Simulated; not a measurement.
Structure relaxation of Sc₅Si₃

The calculation used an electronic-structure code, DFT PBE, scalar-relativistic, plane waves, PAW. Cutoff 420 eV, Γ-centred k mesh, Gaussian smearing, no spin polarisation in the final step.

A relaxed cell is given with its space group left out.

```xyz
16
Lattice="7.8954 0.0000 0.0000 -3.9477 6.8376 0.0000 0.0000 0.0000 5.8278" Properties=species:S:1:pos:R:3 pbc="T T T"
Sc   -2.9921    5.1825    4.3708
Sc   -0.9556    1.6551    1.4569
Sc    2.9921    5.1825    1.4569
Sc    5.9842    0.0000    4.3708
Sc    0.9556    1.6551    4.3708
Sc    1.9112    0.0000    1.4569
Sc    0.0000    4.5584    2.9139
Sc    3.9477    2.2792    0.0000
Sc    3.9477    2.2792    2.9139
Sc    0.0000    4.5584    0.0000
Si    3.1183    0.0000    4.3708
Si    1.5591    2.7005    1.4569
Si   -2.3886    4.1371    1.4569
Si   -1.5591    2.7005    4.3708
Si    2.3886    4.1371    4.3708
Si    4.7771    0.0000    1.4569
```

Energies over the elements count from the elements' standard structures at the same level, with no empirical corrections.

Q: What space group does it have?

A: P6_3/mcm (No. 193). Conventional cell: a = 7.895 Å, c = 5.828 Å. Sc on Wyckoff site g (6 atoms of the primitive cell) has 3 Si at 2.72–2.87 Å, 2 Si at 3.15 Å and 10 Sc at 3.31–3.48 Å; Sc on Wyckoff site d (4 atoms of the primitive cell) has 6 Si at 2.83 Å, 2 Sc at 2.91 Å and 6 Sc at 3.39 Å; Si is coordinated by 7 Sc at 2.72–2.87 Å, 2 Sc at 3.15 Å and 2 Si at 3.35 Å.

Q: What is its formation energy per atom?

A: -0.77 eV/atom.

Q: Is it a metal?

A: Yes, bands cross the Fermi level on the 6×6×6 mesh.

The final run used a 6×6×6 mesh on its 16-atom cell and 0.10 eV smearing. The k mesh leaves about 4 meV/atom of noise in metals.

Cost: 2 runs of about 5 core-minutes in all, on Arm Neoverse V1 (shared hosts).